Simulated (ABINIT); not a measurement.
# MnIr (P4/mmm) in ABINIT: further runs

Runs on MnIr. Level: PBE. Tasks: single point.

All numbers are computed with ABINIT 10.8.3 (patched build); they aren't measurements. Logs are shortened: lines on timing, memory, paths and dates and some standing lists are left out, and cuts for length are marked. The log counts tension as positive stress, the text compression.

## (1) The cell of the first run

Symmetry: P4/mmm, No. 123, tetragonal system. Conventional cell: a = 2.726 Å, b = 2.726 Å, c = 3.643 Å, α = 90.00°, β = 90.00°, γ = 90.00°. Ir (site symmetry 4/mmm) is surrounded by 8 Mn at 2.65 Å and 4 Ir at 2.73 Å. Mn (site symmetry 4/mmm) is surrounded by 8 Ir at 2.65 Å and 4 Mn at 2.73 Å.

## (2) Single point, PBE, collinear spin, ferromagnetic start, 13.53 Å³/atom (biaxial strain of 0 %)

Input file run.abi:

```
# Pseudopotentials
pp_dirpath "./"
pseudos "Ir.GGA_PBE-JTH.xml, Mn.GGA_PBE-JTH.xml"

# Structure
acell 3*1.0 Angstrom
rprim
     2.7258966415     0.0000000000     0.0000000000
     0.0000000000     2.7258966415     0.0000000000
     0.0000000000     0.0000000000     3.6430000000
ntypat 2
znucl 77 25
natom 2
typat 1 2
xred
     0.0000000000     0.0000000000     0.0000000000
     0.5000000000     0.5000000000     0.5000000000

# Plane-wave basis
ecut 26.0
pawecutdg 48.0
pawxcdev 0

# k points
kptopt 1
ngkpt 6 6 5
nshiftk 1
shiftk 0.0 0.0 0.0

# Exchange and correlation
ixc 11

# Bands and occupations
nband 21
occopt 3
tsmear 0.05 eV

# Spin
nsppol 2
spinat
     0.0000000000     0.0000000000     0.6000000000
     0.0000000000     0.0000000000     4.0000000000

# SCF cycle
nstep 100
tolvrs 1.0e-9

# Output
iomode 3
prtwf 0
prteig 0
prtebands 0
prtden 1
prtvha 1
prtvclmb 1
prtpot 1
```

Potentials or basis: JTH PAW PBE v2.0.

The run is started by

```sh
abinit run.abi > log 2>&1
```

run.abo:

```text
.Version 10.8.3 of ABINIT
 Symmetries : space group P4/m m m (#123); Bravais tP (primitive tetrag.)
================================================================================
 Values of the parameters that define the memory need of the present run
     intxc =       0    ionmov =       0      iscf =      17    lmnmax =      18
     lnmax =       6     mgfft =      32  mpssoang =       3    mqgrid =    3001
     natom =       2  nloc_mem =       2    nspden =       2   nspinor =       1
    nsppol =       2      nsym =      16    n1xccc =       1    ntypat =       2
    occopt =       3   xclevel =       2
       mpw =        1172          nfft =       18432          nkpt =          30
 PAW method is used; the additional fine FFT grid is defined by:
   mgfftf=        45    nfftf =     58320
================================================================================
================================================================================

--------------------------------------------------------------------------------
------------- Echo of variables that govern the present computation ------------
--------------------------------------------------------------------------------
 -outvars: echo values of preprocessed input variables --------
            acell      1.8897261259E+00  1.8897261259E+00  1.8897261259E+00 Bohr
              amu      1.92220000E+02  5.49380500E+01
             ecut      2.60000000E+01 Hartree
              ixc          11
         kptrlatt        6    0    0      0    6    0      0    0    5
          kptrlen      3.09071886E+01
            natom           2
            nband          21
            ngfft          24      24      32
          ngfftdg          36      36      45
             nkpt          30
           nspden           2
           nsppol           2
            nstep         100
             nsym          16
           ntypat           2
           occopt           3
        pawecutdg      4.80000000E+01 Hartree
         pawxcdev           0
        prtebands           0
           prteig           0
           prtpot           1
         prtvclmb           1
           prtvha           1
            prtwf           0
            rprim      2.7258966415E+00  0.0000000000E+00  0.0000000000E+00
                       0.0000000000E+00  2.7258966415E+00  0.0000000000E+00
                       0.0000000000E+00  0.0000000000E+00  3.6430000000E+00
          spgroup         123
           spinat      0.0000000000E+00  0.0000000000E+00  6.0000000000E-01
                       0.0000000000E+00  0.0000000000E+00  4.0000000000E+00
           tolvrs      1.00000000E-09
           tsmear      1.83746611E-03 Hartree
            typat      1  2
           useylm           1
           xangst      0.0000000000E+00  0.0000000000E+00  0.0000000000E+00
                       1.3629483207E+00  1.3629483207E+00  1.8215000000E+00
            xcart      0.0000000000E+00  0.0000000000E+00  0.0000000000E+00
                       2.5755990500E+00  2.5755990500E+00  3.4421361383E+00
             xred      0.0000000000E+00  0.0000000000E+00  0.0000000000E+00
                       5.0000000000E-01  5.0000000000E-01  5.0000000000E-01
            znucl       77.00000   25.00000

================================================================================

 chkinp: Checking input parameters for consistency.

================================================================================
== DATASET  1 ==================================================================

--- !DatasetInfo
iteration_state: {dtset: 1, }
dimensions: {natom: 2, nkpt: 30, mband: 21, nsppol: 2, nspinor: 1, nspden: 2, mpw: 1172, }
cutoff_energies: {ecut:  26.0, pawecutdg:  48.0, }
electrons: {nelect:   3.00000000E+01, charge:   0.00000000E+00, occopt:   3.00000000E+00, tsmear:   1.83746611E-03, }
meta: {optdriver: 0, ionmov: 0, optcell: 0, iscf: 17, paral_kgb: 0, }
...

 Exchange-correlation functional for the present dataset will be:
  GGA: Perdew-Burke-Ernzerhof functional - ixc=11
  J.P.Perdew, K.Burke, M.Ernzerhof, PRL 77, 3865 (1996)

 Real(R)+Recip(G) space primitive vectors, cartesian coordinates (Bohr,Bohr^-1):
[... 90 lines left out ...]
- [  0.00000000E+00,   4.32473984E-04,   0.00000000E+00, ]
- [  0.00000000E+00,   0.00000000E+00,   2.27677894E-04, ]
pressure_GPa:  -1.0715E+01
xred      :
- [  0.0000E+00,   0.0000E+00,   0.0000E+00, Ir]
- [  5.0000E-01,   5.0000E-01,   5.0000E-01, Mn]
cartesian_forces: # hartree/bohr
- [ -0.00000000E+00,  -0.00000000E+00,  -0.00000000E+00, ]
- [ -0.00000000E+00,  -0.00000000E+00,  -0.00000000E+00, ]
force_length_stats: {min:   0.00000000E+00, max:   0.00000000E+00, mean:   0.00000000E+00, }
...

 Integrated electronic and magnetization densities in atomic spheres:
 ------------------------------------------------------------------------------------------------------------
 Radius=ratsph(iatom), smearing ratsm=  0.0000. Diff(up-dn)=approximate z local magnetic moment.
    Atom    Radius    up_density   dn_density  Total(up+dn)  Diff(up-dn)
    1 Ir   2.51066     6.712284     6.845646     13.557930    -0.133362
    2 Mn   2.11192     7.370767     5.827567     13.198335     1.543200
 ------------------------------------------------------------------------------------------------------------
  Sum:                14.083051    12.673213     26.756265     1.409838
 Total magnetization (from the atomic spheres):                1.409838
 Total magnetization (exact up - dn):                          1.451318

================================================================================

 ----iterations are completed or convergence reached----

 Mean square residual over all n,k,spin=   34.239E-09; max=  20.041E-06
 reduced coordinates (array xred) for    2 atoms
       0.000000000000      0.000000000000      0.000000000000
       0.500000000000      0.500000000000      0.500000000000
 rms dE/dt=  0.0000E+00; max dE/dt=  0.0000E+00; dE/dt below (all hartree)
    1       0.000000000000      0.000000000000      0.000000000000
    2       0.000000000000      0.000000000000      0.000000000000

 cartesian coordinates (angstrom) at end:
    1      0.00000000000000     0.00000000000000     0.00000000000000
    2      1.36294832075000     1.36294832075000     1.82150000000000

 cartesian forces (hartree/bohr) at end:
    1     -0.00000000000000    -0.00000000000000    -0.00000000000000
    2     -0.00000000000000    -0.00000000000000    -0.00000000000000
 frms,max,avg= 0.0000000E+00 0.0000000E+00   0.000E+00  0.000E+00  0.000E+00 h/b

 cartesian forces (eV/Angstrom) at end:
    1     -0.00000000000000    -0.00000000000000    -0.00000000000000
    2     -0.00000000000000    -0.00000000000000    -0.00000000000000
 frms,max,avg= 0.0000000E+00 0.0000000E+00   0.000E+00  0.000E+00  0.000E+00 e/A
 length scales=  1.889726125908  1.889726125908  1.889726125908 bohr
              =  1.000000000000  1.000000000000  1.000000000000 angstroms
 Fermi (or HOMO) energy (hartree) =   0.43041   Average Vxc (hartree)=  -0.47093
 Magnetization (Bohr magneton)=  1.45132148E+00
 Total spin up =  1.57256607E+01   Total spin down =  1.42743393E+01
 Eigenvalues (hartree) for nkpt=  30  k points, SPIN UP:
 kpt#   1, nband= 21, wtk=  0.00556, kpt=  0.0000  0.0000  0.0000 (reduced coord)
  -2.51615   -1.38382   -1.37298   -1.37298   -1.36338   -1.35988   -1.35988    0.08367
   0.20850    0.21907    0.33859    0.33859    0.36757    0.39402    0.41090    0.46141
   0.47678    0.47678    0.54429    0.63370    0.86548
      occupation numbers for kpt#   1
   1.00000    1.00000    1.00000    1.00000    1.00000    1.00000    1.00000    1.00000
   1.00000    1.00000    1.00000    1.00000    1.00000    1.00000    0.99998    0.00000
   0.00000    0.00000    0.00000    0.00000    0.00000
 prteigrs : prtvol=0 or 1, do not print more k-points.

 Eigenvalues (hartree) for nkpt=  30  k points, SPIN DOWN:
 kpt#   1, nband= 21, wtk=  0.00556, kpt=  0.0000  0.0000  0.0000 (reduced coord)
  -2.45229   -1.38020   -1.37414   -1.37414   -1.30218   -1.30122   -1.30122    0.08689
   0.22039    0.22087    0.35239    0.35239    0.39856    0.42404    0.46802    0.50263
   0.50534    0.50534    0.54981    0.63297    0.87612
      occupation numbers for kpt#   1
   1.00000    1.00000    1.00000    1.00000    1.00000    1.00000    1.00000    1.00000
   1.00000    1.00000    1.00000    1.00000    1.00000    0.96975    0.00000    0.00000
   0.00000    0.00000    0.00000    0.00000    0.00000
 prteigrs : prtvol=0 or 1, do not print more k-points.

--- !EnergyTerms
iteration_state     : {dtset: 1, }
comment             : Components of total free energy in Hartree
kinetic             :  2.22529650931200E+01
hartree             :  2.91134221989848E+01
xc                  : -7.36554370834812E+00
Ewald energy        : -1.44297674507570E+02
psp_core            :  1.06581362257166E+01
local_psp           : -9.13065358158977E+01
PAW spherical_terms : -9.30036315685603E-01
internal            : -1.81875266829680E+02
'-kT*entropy'       : -9.89176258458944E-04
total_energy        : -1.81876256005939E+02
total_energy_eV     : -4.94910505115052E+03
...

--- !EnergyTermsDC
iteration_state     : {dtset: 1, }
comment             : '"Double-counting" decomposition of free energy'
band_energy         : -1.61591675506721E+01
Ewald energy        : -1.44297674507570E+02
psp_core            :  1.06581362257166E+01
xc_dc               : -2.71684971992762E+01
PAW spherical_terms : -4.90806252378069E+00
internal            : -1.81875265555582E+02
'-kT*entropy'       : -9.89176258458944E-04
total_energy_dc     : -1.81876254731841E+02
total_energy_dc_eV  : -4.94910501648055E+03
...

--- !EnergyTermsWithPAWCore
iteration_state     : {dtset: 1, }
comment             : 'Components of total free energy, including PAW core contributions'
Total energy        : -1.89865377417121E+04
Total energy DC     : -1.89865377404380E+04
Total energy (eV)   : -5.16650011963623E+05
Total energy DC (eV): -5.16650011928953E+05
...

 Cartesian components of stress tensor (hartree/bohr^3)
  sigma(1 1)=  4.32473984E-04  sigma(3 2)=  0.00000000E+00
  sigma(2 2)=  4.32473984E-04  sigma(3 1)=  0.00000000E+00
  sigma(3 3)=  2.27677894E-04  sigma(2 1)=  0.00000000E+00

-Cartesian components of stress tensor (GPa)         [Pressure= -1.0715E+01 GPa]
- sigma(1 1)=  1.27238239E+01  sigma(3 2)=  0.00000000E+00
- sigma(2 2)=  1.27238239E+01  sigma(3 1)=  0.00000000E+00
- sigma(3 3)=  6.69851492E+00  sigma(2 1)=  0.00000000E+00

== END DATASET(S) ==============================================================
================================================================================

 -outvars: echo values of variables after computation  --------
            acell      1.8897261259E+00  1.8897261259E+00  1.8897261259E+00 Bohr
           etotal     -1.8187625473E+02
            fcart     -0.0000000000E+00 -0.0000000000E+00 -0.0000000000E+00
                      -0.0000000000E+00 -0.0000000000E+00 -0.0000000000E+00
            rprim      2.7258966415E+00  0.0000000000E+00  0.0000000000E+00
                       0.0000000000E+00  2.7258966415E+00  0.0000000000E+00
                       0.0000000000E+00  0.0000000000E+00  3.6430000000E+00
           strten      4.3247398442E-04  4.3247398442E-04  2.2767789444E-04
                       0.0000000000E+00  0.0000000000E+00  0.0000000000E+00
           xangst      0.0000000000E+00  0.0000000000E+00  0.0000000000E+00
                       1.3629483207E+00  1.3629483207E+00  1.8215000000E+00
             xred      0.0000000000E+00  0.0000000000E+00  0.0000000000E+00
                       5.0000000000E-01  5.0000000000E-01  5.0000000000E-01
 Calculation completed.
```

It took 76 s on 1 thread of Arm Neoverse V1, shared host; peak memory 0.17 GiB.

Results:

```
Free energy                                           : -4949.1050 eV
Pressure                                              : -10.7 GPa
Band gap on the k mesh                                : none (metal or under the smearing width)
Net moment                                            : 1.45 μB per cell
Site moments                                          : Ir -0.13; Mn +1.54 μB
Valence electrons inside the program's atomic spheres : Ir 13.56; Mn 13.20
```

Caveat: the k mesh is coarse (spacing up to 0.38 Å⁻¹), so the values aren't converged; small starting moments can end in a higher magnetic state in this program.

## (3) Single point, PBE, collinear spin, ferromagnetic start, 12.47 Å³/atom (biaxial strain of -4 %)

run.abi, as its differences from that of step 2:

```diff
@@ -7,4 +7,4 @@
 rprim
-     2.7258966415     0.0000000000     0.0000000000
-     0.0000000000     2.7258966415     0.0000000000
+     2.6168607758     0.0000000000     0.0000000000
+     0.0000000000     2.6168607758     0.0000000000
      0.0000000000     0.0000000000     3.6430000000
@@ -17,2 +17,5 @@
      0.5000000000     0.5000000000     0.5000000000
+chkprim 0
+chksymtnons 0
+tolsym 1.0e-6
```

Potentials or basis: JTH PAW PBE v2.0.

The run is started by

```sh
abinit run.abi > log 2>&1
```

Wall time 78 s (1 thread of Arm Neoverse V1, shared host); peak memory 0.17 GiB.

The run converged. Its results:

```yaml
Free_energy: -4949.1367 eV
Pressure: 10.6 GPa
Band_gap_on_the_k_mesh: none (metal or under the smearing width)
Net_moment: 0.99 μB per cell
Site_moments: Ir -0.11; Mn +1.07 μB
```

Caveat: the k mesh is coarse (spacing up to 0.40 Å⁻¹), so the values aren't converged; small starting moments can end in a higher magnetic state in this program; the moment fell far below its start of 4 μB, so a state of higher moment may lie lower in energy; the atomic spheres overlap.
